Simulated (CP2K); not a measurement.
Crystal: InP.

```
In P
1.0
     3.91572    0.00000    0.00000
     1.95786    3.39112    0.00000
     1.95786    1.13037    3.19717
In P
1 1
Direct
  0.00000 0.00000 0.00000
  0.50000 0.50000 0.50000
```

Measurements of this composition are mostly on another form, of space group No. 216.

* Program: CP2K 2026.2
* Task: single point
* Functional: PBE
* Potentials or basis: POTENTIAL_UZH In GTH-PBE-q13, P GTH-PBE-q5; TZVP-MOLOPT-PBE-GTH basis
* Density cutoff: 6123 eV
* k mesh: 8 × 8 × 8
* Occupations: fermi-dirac, width 0.05 eV
* Spin: no spin polarisation

On this cell: pressure 0.6 GPa; largest force zero by symmetry; band gap on the k mesh none (metal or under the smearing width).

The same run follows on a disturbed copy (atoms moved at random, drawn with an rms of 0.05 Å):

```
In P
1.0
     3.91572    0.00000    0.00000
     1.95786    3.39112    0.00000
     1.95786    1.13037    3.19717
In P
1 1
Direct
  0.98367 0.00357 0.00587
  0.51503 0.50159 0.48772
```

Task: What changes?

Result: The energy (extrapolated to zero smearing) moves by +5.4 meV/atom; pressure 0.9 GPa; largest force 0.210 eV/Å; band gap on the k mesh none (metal or under the smearing width).

Forces in eV/Å, atoms in the order of the input:
```
In   0.167 -0.049 -0.118
P   -0.167  0.049  0.118
```

Stress tensor (GPa, compression positive):
```
 0.88  0.24 -0.27
 0.24  0.85 -0.07
-0.27 -0.07  0.86
```

Caveats: the basis of atomic orbitals isn't converged, which shifts pressures, moduli and gaps.

Timing: of two timed runs behind this (PBE single point; inputs of 2 atoms), the shorter took 1.7 min of wall time and the longer 2.4 min, on one thread of Arm Neoverse N1. Launch command: `OMP_NUM_THREADS=1 cp2k.psmp -i inp_scf.inp -o inp_scf.out`. The hosts were shared, so the times are rough.
